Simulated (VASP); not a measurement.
A run of VASP 6.6.1 is set up as follows.

Contents of INCAR:

```
PREC = Accurate
ENCUT = 600
EDIFF = 1E-6
ISMEAR = 1
SIGMA = 0.1
LREAL = F
LASPH = T
NELM = 80
ALGO = Normal
ISIF = 3
LWAVE = F
LCHARG = F
GGA = PS
IBRION = 2
NSW = 90
EDIFFG = -0.01
```

The input KPOINTS:

```
regular mesh
0
Gamma
  8 8 8
```

POSCAR

```
La3In
1.0
    5.1100000000      0.0000000000      0.0000000000
    0.0000000000      5.1100000000      0.0000000000
    0.0000000000      0.0000000000      5.1100000000
La In
3 1
Direct
    0.0000000000      0.5000000000      0.5000000000
    0.5000000000      0.0000000000      0.5000000000
    0.5000000000      0.5000000000      0.0000000000
    0.0000000000      0.0000000000      0.0000000000
```

Potentials or basis: VASP PAW PBE potentials, release 64 (La, In_d).

Command:

```bash
$ cat potpaw_PBE.64/La/POTCAR potpaw_PBE.64/In_d/POTCAR > POTCAR
$ mpirun -np 1 vasp_std > vasp.out
```

(1) Predict the relaxed cell.

(2) What does it give for the relaxed volume?

(3) What does it give for the space group after relaxing (to 0.05 Å)?

(4) What does it give for the band gap on the k mesh?

Results:

(1) a = 4.966 Å, b = 4.966 Å, c = 4.966 Å, α = 90.00°, β = 90.00°, γ = 90.00°.

(2) 30.62 Å³/atom.

(3) Pm-3m (No. 221).

(4) none (metal or under the smearing width).

Caveat: the PAW data sets were made with another functional, which shifts forces and pressure a little.

Time and hardware: the PBEsol cell relaxation behind this (4 atoms in its input) took 4.2 min of wall time on one MPI rank of Intel Xeon 6975P-C (Granite Rapids). The host was shared, so the time is rough.
